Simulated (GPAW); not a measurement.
Input of a GPAW 26.7.0 run:

Contents of run.py:

```python
from ase import Atoms
from ase.filters import FrechetCellFilter
from ase.io import write
from ase.optimize import BFGS
from ase.units import GPa
from gpaw import GPAW, PW, setup_paths

setup_paths.insert(0, '.')

atoms = Atoms(['Hf', 'Hf'],
              cell=[[3.1967, 0.0, 0.0],
                    [-1.59835, 2.7684234083, 0.0],
                    [0.0, 0.0, 5.0578]],
              scaled_positions=[[0.6666666667, 0.3333333333, 0.75],
                                [0.3333333333, 0.6666666667, 0.25]],
              pbc=True)

calc = GPAW(mode=PW(600),
            xc='PBEsol',
            kpts={'size': (7, 7, 4), 'gamma': True},
            occupations={'name': 'fermi-dirac', 'width': 0.05},
            nbands=24,
            convergence={'density': 1e-05, 'forces': 0.0001},
            maxiter=150,
            txt='gpaw.txt')
atoms.calc = calc
opt = BFGS(FrechetCellFilter(atoms, scalar_pressure=20 * GPa), trajectory='relax.traj', logfile='-')
done = opt.run(fmax=0.02, steps=60)
calc.write('gs.gpw')
write('result.traj', atoms)
print('Converged:', done)
print('Cell:', atoms.cell.cellpar().round(4))
print('Volume:', round(atoms.get_volume(), 4))
print(atoms.get_scaled_positions().round(5))
```

Potentials or basis: PAW data sets generated in the run's folder for this functional, pw.

Run with:

```sh
$ gpaw-setup -f PBEsol Hf
$ OMP_NUM_THREADS=1 python run.py
```

What does it give for the band gap on the k mesh?

None (metal or under the smearing width).

Predict the relaxed cell.

a = 3.021 Å, b = 3.021 Å, c = 4.788 Å, α = 90.00°, β = 90.00°, γ = 120.00°.

Predict the relaxed volume.

18.92 Å³/atom.

Estimate the space group after relaxing (to 0.05 Å).

P6_3/mmc (No. 194).

Stress tensor (GPa, compression positive):
```
20.12  0.00  0.00
 0.00 20.12  0.00
 0.00  0.00 19.99
```

Caveat: the real-space grid changes only in steps as the cell moves; the volume moved by over 15 % at a fixed basis, so the end points are rough. Spin-orbit coupling is left out, which matters for the levels of Hf.

Timing: the PBEsol cell relaxation behind this (2 atoms in its input) needed 60 s on one thread of Intel Xeon Platinum 8488C (Sapphire Rapids). The host was shared with other jobs.
